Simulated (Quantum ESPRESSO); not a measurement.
## LaS under changes of volume

One of the cells (25.077 Å³/atom); the others are scaled copies at fixed shape and fractional positions:

```xyz
2
Lattice="0.0000 2.9270 2.9270 2.9270 0.0000 2.9270 2.9270 2.9270 0.0000" Properties=species:S:1:pos:R:3 pbc="T T T"
La    0.0000    0.0000    0.0000
S     2.9270    2.9270    2.9270
```

```yaml
Program: Quantum ESPRESSO 7.5
Functional: r2SCAN
Potentials_or_basis: SG15 PBE 1.2
Cutoff: 952 eV
Density_cutoff: 3810 eV
k_mesh: 6 × 6 × 6
Occupations: fermi-dirac, width 0.05 eV
Spin: no spin polarisation
```

```csv
volume (Å³/atom),energy over the lowest point (meV/atom),pressure (GPa)
23.572,45.16,8.0
24.074,23.92,5.6
24.575,9.78,3.4
25.077,?,?
25.578,0.00,-0.2
26.080,3.13,-1.8
26.581,10.88,-3.2
```

What does the run at 25.077 Å³/atom give?

Energy over the lowest point 2.02 meV/atom; pressure 1.5 GPa.

Worked out: A Birch-Murnaghan fit of order 3 (a polynomial in V^(-2/3)) to the other rows has its minimum at 25.52 Å³/atom with B0 = V·E''(V) = 85 GPa and B' = 4.4. It gives 2.02 meV/atom at 25.077 Å³/atom, against the run's 2.02, and -dE/dV = 1.5 GPa, against 1.5.

Energies are extrapolated to zero smearing.

Caveats: the potentials were made for another functional, which shifts forces and pressure.

Timing: 7 timed runs behind this (r2SCAN single point; inputs of 2 atoms) took 3.8 to 4.1 min of wall time each (median 4 min), on 2 MPI ranks of Arm Neoverse V2. Launch command: `OMP_NUM_THREADS=1 mpirun -n 2 pw.x -nk 2 -in pw.in > pw.out`. The hosts were shared, so the times are rough.
